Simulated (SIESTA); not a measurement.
# SnO2 (Cassiterite) (P4_2/mnm) in SIESTA: notebook, part 2 of 2

SIESTA 5.4.2. Earlier steps stand in the parts before.

## Step 3: Band structure, AM05

File SnO2.fdf:

```
SystemName                      Cassiterite
SystemLabel                     SnO2
NumberOfSpecies                 2
NumberOfAtoms                   6
%block ChemicalSpeciesLabel
  1  50 Sn
  2   8 O
%endblock ChemicalSpeciesLabel

LatticeConstant                 1.0 Ang
%block LatticeVectors
     4.7380000000     0.0000000000     0.0000000000
     0.0000000000     4.7380000000     0.0000000000
     0.0000000000     0.0000000000     3.1865000000
%endblock LatticeVectors
AtomicCoordinatesFormat         Fractional
%block AtomicCoordinatesAndAtomicSpecies
     0.5000000000     0.5000000000     0.5000000000  1  Sn
     0.0000000000     0.0000000000     0.0000000000  1  Sn
     0.8071000000     0.1929000000     0.5000000000  2  O
     0.6929000000     0.6929000000     0.0000000000  2  O
     0.1929000000     0.8071000000     0.5000000000  2  O
     0.3071000000     0.3071000000     0.0000000000  2  O
%endblock AtomicCoordinatesAndAtomicSpecies

%block kgrid.MonkhorstPack
    6   0   0  0.0
    0   6   0  0.0
    0   0   8  0.0
%endblock kgrid.MonkhorstPack
XC.Functional                   GGA
XC.Authors                      AM05
PAO.BasisSize                   DZP
PAO.EnergyShift                 0.003 Ry
Mesh.Cutoff                     800 Ry
OccupationFunction              FD
ElectronicTemperature           0.05 eV
MaxSCFIterations                120
SCF.MustConverge                false
SCF.Mixer.Method                Pulay
SCF.Mixer.Weight                0.25
SCF.Mixer.History               8
SCF.DM.Tolerance                5.0e-05
SCF.H.Tolerance                 1.0e-03 eV
WriteForces                     true
Charge.Mulliken                 end
BandLinesScale                  ReciprocalLatticeVectors
%block BandLines
    1    0.000000   0.000000   0.000000  \Gamma
    7    0.000000   0.500000   0.000000  X
    7    0.500000   0.500000   0.000000  M
   10    0.000000   0.000000   0.000000  \Gamma
   11    0.000000   0.000000   0.500000  Z
    7    0.000000   0.500000   0.500000  R
    7    0.500000   0.500000   0.500000  A
   10    0.000000   0.000000   0.500000  Z
    1    0.000000   0.500000   0.000000  X
   11    0.000000   0.500000   0.500000  R
    1    0.500000   0.500000   0.000000  M
   11    0.500000   0.500000   0.500000  A
%endblock BandLines
%block PAO.Basis
  Sn 4
  n=5 0 2
    6.406 0.000
  n=5 1 2
    8.616 0.000
  n=4 2 2
    3.767 0.000
  n=5 2 1
    8.616
%endblock PAO.Basis
```

Potentials or basis: PseudoDojo 0.4 standard (PBEsol files), DZP (energy shift 0.003 Ry; two zetas on semicore shells).

The run is started by

```sh
$ siesta < SnO2.fdf > SnO2.out 2>&1
```

SnO2.out:

```text
Version         : 5.4.2

[... 6 lines left out ...]
 NOTE: Please see the manual for full details and compatibility measures.

reinit: Reading from standard input
reinit: Dumping input in INPUT_TMP.72779
************************** Dump of input data file ****************************
SystemName                      Cassiterite
SystemLabel                     SnO2
NumberOfSpecies                 2
NumberOfAtoms                   6
%block ChemicalSpeciesLabel
  1  50 Sn
  2   8 O
%endblock ChemicalSpeciesLabel
LatticeConstant                 1.0 Ang
%block LatticeVectors
     4.7380000000     0.0000000000     0.0000000000
     0.0000000000     4.7380000000     0.0000000000
     0.0000000000     0.0000000000     3.1865000000
%endblock LatticeVectors
AtomicCoordinatesFormat         Fractional
%block AtomicCoordinatesAndAtomicSpecies
     0.5000000000     0.5000000000     0.5000000000  1  Sn
     0.0000000000     0.0000000000     0.0000000000  1  Sn
     0.8071000000     0.1929000000     0.5000000000  2  O
     0.6929000000     0.6929000000     0.0000000000  2  O
     0.1929000000     0.8071000000     0.5000000000  2  O
     0.3071000000     0.3071000000     0.0000000000  2  O
%endblock AtomicCoordinatesAndAtomicSpecies
%block kgrid.MonkhorstPack
    6   0   0  0.0
[... 728 lines left out ...]

Species: Sn
Atom  Qatom  Qorb
               5s      5s      5py     5pz     5px     5py     5pz     5px
               4dxy    4dyz    4dz2    4dxz    4dx2-y2 4dxy    4dyz    4dz2
               4dxz    4dx2-y2 5dxy    5dyz    5dz2    5dxz    5dx2-y2
   1 12.332   0.544   0.291   0.526   0.152   0.526  -0.108   0.244  -0.108
              1.957   1.955   1.955   1.955   1.948   0.059   0.058   0.048

              0.058   0.061   0.052   0.035   0.009   0.035   0.080
   2 12.332   0.544   0.291   0.526   0.152   0.526  -0.108   0.244  -0.108
              1.957   1.955   1.955   1.955   1.948   0.059   0.058   0.048

              0.058   0.061   0.052   0.035   0.009   0.035   0.080

Species: O
Atom  Qatom  Qorb
               2s      2s      2py     2pz     2px     2py     2pz     2px
               3Pdxy   3Pdyz   3Pdz2   3Pdxz   3Pdx2-y2
   3  6.834   1.974  -0.128   1.936   1.761   1.936  -0.246  -0.179  -0.246
              0.004   0.006   0.005   0.006   0.004
   4  6.834   1.974  -0.128   1.936   1.761   1.936  -0.246  -0.179  -0.246
              0.004   0.006   0.005   0.006   0.004
   5  6.834   1.974  -0.128   1.936   1.761   1.936  -0.246  -0.179  -0.246
              0.004   0.006   0.005   0.006   0.004
   6  6.834   1.974  -0.128   1.936   1.761   1.936  -0.246  -0.179  -0.246
              0.004   0.006   0.005   0.006   0.004

mulliken: Qtot =       52.000

Mulliken Atomic Populations:
Atom #   charge [q] valence [e]  Species
     1     1.668321   12.331679  Sn
     2     1.668321   12.331679  Sn
     3    -0.834160    6.834160  O
     4    -0.834160    6.834160  O
     5    -0.834160    6.834160  O
     6    -0.834160    6.834160  O
 Total     0.000000

Job completed
```

What came out:

* Free energy: -6065.0509 eV
* Pressure: 11.6 GPa
* Largest force: 0.201 eV/Å
* Band gap on the k mesh: 0.94 eV, direct
* Band gap along the path: 0.94 eV, direct

Forces in eV/Å, atoms in the order of the input:
```
Sn   0.000  0.000  0.000
Sn   0.000  0.000  0.000
O   -0.142  0.142  0.000
O    0.142  0.142  0.000
O    0.142 -0.142  0.000
O   -0.142 -0.142  0.000
```

Levels at the corners of the path, in eV from the valence-band top:
```tsv
point	band 24	band 25	band 26	band 27	band 28	band 29
Γ	-0.75	-0.75	0.00	0.94	5.89	6.17
X	-1.35	-0.65	-0.65	4.19	4.19	7.00
M	-1.52	-0.94	-0.94	4.52	4.52	7.33
Γ	-0.75	-0.75	0.00	0.94	5.89	6.17
Z	-1.67	-1.30	-1.30	5.99	5.99	9.81
R	-1.06	-0.87	-0.87	6.24	6.24	7.81
A	-0.99	-0.81	-0.81	4.61	4.61	8.87
Z	-1.67	-1.30	-1.30	5.99	5.99	9.81
X	-1.35	-0.65	-0.65	4.19	4.19	7.00
R	-1.06	-0.87	-0.87	6.24	6.24	7.81
M	-1.52	-0.94	-0.94	4.52	4.52	7.33
A	-0.99	-0.81	-0.81	4.61	4.61	8.87
```

Caveat: the potentials were made for another functional, which shifts forces and pressure; spin-orbit coupling is left out, which moves the levels of the heavy elements; the basis of atomic orbitals isn't converged, which shifts pressures, moduli and gaps.

## Step 4: Band structure, PBE

File run.py:

```python
from ase import Atoms
from ase.calculators.siesta import Siesta
from ase.units import Ry, GPa

atoms = Atoms(
    ['Sn', 'Sn', 'O', 'O', 'O', 'O'],
    cell=[
        [4.738, 0.0, 0.0],
        [0.0, 4.738, 0.0],
        [0.0, 0.0, 3.1865],
    ],
    scaled_positions=[
        [0.5, 0.5, 0.5],
        [0.0, 0.0, 0.0],
        [0.8071, 0.1929, 0.5],
        [0.6929, 0.6929, 0.0],
        [0.1929, 0.8071, 0.5],
        [0.3071, 0.3071, 0.0],
    ],
    pbc=True,
)

fdf = {
    'SCFMustConverge': False,
    'OccupationFunction': 'FD',
    'ElectronicTemperature': '0.05 eV',
    'MaxSCFIterations': '120',
    'SCF.Mixer.Method': 'Pulay',
    'SCF.Mixer.Weight': '0.25',
    'SCF.Mixer.History': '8',
    'SCF.DM.Tolerance': '5.0e-05',
    'SCF.H.Tolerance': '1.0e-03 eV',
    'WriteForces': 'true',
    'Charge.Mulliken': 'end',
    'BandLinesScale': 'ReciprocalLatticeVectors',
    'BandLines': ['  1    0.000000   0.000000   0.000000  \\Gamma', '  7    0.000000   0.500000   0.000000  X', '  7    0.500000   0.500000   0.000000  M', ' 10    0.000000   0.000000   0.000000  \\Gamma', ' 11    0.000000   0.000000   0.500000  Z', '  7    0.000000   0.500000   0.500000  R', '  7    0.500000   0.500000   0.500000  A', ' 10    0.000000   0.000000   0.500000  Z', '  1    0.000000   0.500000   0.000000  X', ' 11    0.000000   0.500000   0.500000  R', '  1    0.500000   0.500000   0.000000  M', ' 11    0.500000   0.500000   0.500000  A'],
}
calc = Siesta(
    label="SnO2",
    command="siesta < PREFIX.fdf > PREFIX.out",
    pseudo_path="pseudos",
    pseudo_qualifier="",
    xc=('GGA', 'PBE'),
    basis_set="SZ",
    mesh_cutoff=800 * Ry,
    energy_shift=0.003 * Ry,
    kpts=[6, 6, 8],
    spin="non-polarized",
    fdf_arguments=fdf,
)
atoms.calc = calc

print(f"energy = {atoms.get_potential_energy():.6f} eV")
free = atoms.get_potential_energy(force_consistent=True)
print(f"free energy = {free:.6f} eV")
print("forces (eV/A):")
print(atoms.get_forces(apply_constraint=False).round(6))
print("stress (GPa, Voigt order, tension positive):", (atoms.get_stress() / GPa).round(4))
```

Potentials or basis: PseudoDojo 0.4 standard (PBE files), SZ (energy shift 0.003 Ry).

The run is started by

```sh
$ python run.py
```

It converged, with:

| Property | Result |
| --- | --- |
| Free energy | -6081.8607 eV |
| Pressure | 28.2 GPa |
| Largest force | 0.528 eV/Å |
| Band gap on the k mesh | 0.31 eV, direct |
| Band gap along the path | 0.31 eV, direct |

Forces in eV/Å, atoms in the order of the input:
```
Sn   0.000  0.000  0.000
Sn   0.000  0.000  0.000
O   -0.374  0.374  0.000
O    0.374  0.374  0.000
O    0.374 -0.374  0.000
O   -0.374 -0.374  0.000
```

Stress tensor (GPa, compression positive):
```
22.57  0.00  0.00
 0.00 22.57  0.00
 0.00  0.00 39.45
```

Levels at the corners of the path, in eV from the valence-band top:
```tsv
point	band 23	band 24	band 25	band 26	band 27	band 28	band 29	band 30
Γ	-1.48	-0.73	-0.73	0.00	0.31	5.92	5.92	6.93
X	-1.40	-1.40	-0.65	-0.65	4.00	4.00	6.90	6.90
M	-1.55	-1.55	-0.90	-0.90	4.57	4.57	6.98	6.98
Γ	-1.48	-0.73	-0.73	0.00	0.31	5.92	5.92	6.93
Z	-1.48	-1.48	-1.20	-1.20	6.05	6.05	10.25	10.25
R	-1.05	-1.05	-0.86	-0.86	6.32	6.32	7.74	7.74
A	-0.90	-0.90	-0.84	-0.84	4.58	4.58	9.00	9.00
Z	-1.48	-1.48	-1.20	-1.20	6.05	6.05	10.25	10.25
X	-1.40	-1.40	-0.65	-0.65	4.00	4.00	6.90	6.90
R	-1.05	-1.05	-0.86	-0.86	6.32	6.32	7.74	7.74
M	-1.55	-1.55	-0.90	-0.90	4.57	4.57	6.98	6.98
A	-0.90	-0.90	-0.84	-0.84	4.58	4.58	9.00	9.00
```

Caveat: the basis has no polarisation orbitals; the pressure on the cell as given is tens of GPa; spin-orbit coupling is left out, which moves the levels of the heavy elements; the basis of atomic orbitals isn't converged, which shifts pressures, moduli and gaps.

## Step 5: Overview

| level | potentials or basis | gap on the mesh (eV) | pressure (GPa) | largest force (eV/Å) |
| --- | --- | --- | --- | --- |
| RPBE | PseudoDojo 0.4 standard (PBE files), DZP (energy shift 0.003 Ry; two zetas on semicore shells) | 1.13 | 21.2 | 0.31 |
| AM05 | PseudoDojo 0.4 standard (PBEsol files), DZP (energy shift 0.003 Ry; two zetas on semicore shells) | 0.94 | 11.6 | 0.20 |
| PBE | PseudoDojo 0.4 standard (PBE files), SZ (energy shift 0.003 Ry) | 0.31 | 28.2 | 0.53 |

Alike in all rows: task band structure; no spin polarisation; cell as given; k mesh 6 × 6 × 8; smearing fermi-dirac 0.05 eV; grid cutoff 800 Ry; energy shift 0.003 Ry.

Caveats: spin-orbit coupling is left out, which moves the levels of the heavy elements; the basis of atomic orbitals isn't converged, which shifts pressures, moduli and gaps; the potentials were made for another functional, which shifts forces and pressure (some runs); so large a pressure means that the cell lies far from this level's equilibrium, or that cutoff or potentials fall short (some runs); the basis has no polarisation orbitals (some runs); the pressure on the cell as given is tens of GPa (some runs).

Absolute energies hang on the potentials; compare differences alone.
